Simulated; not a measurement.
Computed with DFT PBE, scalar-relativistic, plane waves, PAW. All cells share a 420 eV cutoff and Γ-centred k meshes spaced at most about 0.3 Å⁻¹ (about 0.25 or finer for metals, 2π included). No spin polarisation.

Temperature and zero-point effects are left out.

Two relaxed structures of PtS2:

A.

```xyz
6
Lattice="3.5107 0.0000 0.0000 -1.7554 3.0404 0.0000 0.0000 0.0000 11.0786" Properties=species:S:1:pos:R:3 pbc="T T T"
Pt    0.0000    2.0269    2.7697
Pt    1.7554    1.0135    8.3090
S     0.0000    2.0269    6.9294
S     1.7554    1.0135    1.3901
S     0.0000    2.0269    9.6886
S     1.7554    1.0135    4.1492
```

B.

```xyz
6
Lattice="5.4515 0.0000 0.0000 0.0000 5.4515 0.0000 0.0000 0.0000 3.8205" Properties=species:S:1:pos:R:3 pbc="T T T"
Pt    0.0000    0.0000    0.0000
Pt    2.7257    2.7257    1.9102
S     3.7623    1.6892    0.0000
S     1.6892    3.7623    0.0000
S     1.0365    1.0365    1.9102
S     4.4149    4.4149    1.9102
```

Question: Which would you expect to be lower, and how large is the difference?

Answer: B is lower, by 226 meV/atom. A has the 2H molybdenite type, space group P6_3/mmc (No. 194), 19.7 Å³/atom and no gap on its mesh; B has the rutile type, space group P4_2/mnm (No. 136), 18.9 Å³/atom and no gap. In A, around Pt lie 6 S at 2.45 Å; S has 3 Pt at 2.45 Å and 1 S at 2.76 Å. In B, Pt has 6 S at 2.39–2.41 Å; S has 3 Pt at 2.39–2.41 Å. Both come from invented guesses. The lowest form computed isn't among them: it has the cadmium iodide type, space group P-3m1 (No. 164), 24.0 Å³/atom, is reached from a cell as deposited in COD and lies 0.35 eV/atom below the best shown.

No dispersion correction is applied, so the spacing and binding between layers, chains or molecules are poorly described (P6_3/mmc), and this can change margins and order among such cells. These runs have no spin–orbit coupling, which can matter for Pt. Cells relaxed within their symmetry can be saddle points. Some structure types and database cells were kept out of the candidates from the start, so a known form may be missing.

The preference for rutile over the molybdenite type fits the ligand field of Pt(IV). A low-spin d⁶ ion fills the essentially nonbonding t2g set in an octahedron, whereas in a trigonal prism the same electrons must also occupy levels with more antibonding character. The prism also eclipses its sulfur atoms; the 2.76 Å S–S contact is far too long for a disulfide bond and probably adds repulsion.

Octahedral coordination alone doesn't settle the order, however, since the cadmium iodide type shares it with rutile yet lies much lower. Rutile imposes planar threefold coordination on the anion, which suits oxides better than sulfide, with its preference for pyramidal bonding and a directed lone pair. That the layered octahedral form comes lowest agrees with the known structure of PtS2, but its 24.0 Å³/atom is clearly too large, most likely because the missing dispersion attraction lets the layers drift apart. The 226 meV/atom therefore can't be read as a pure octahedral-versus-prismatic site preference, as the linking of the polyhedra changes too.
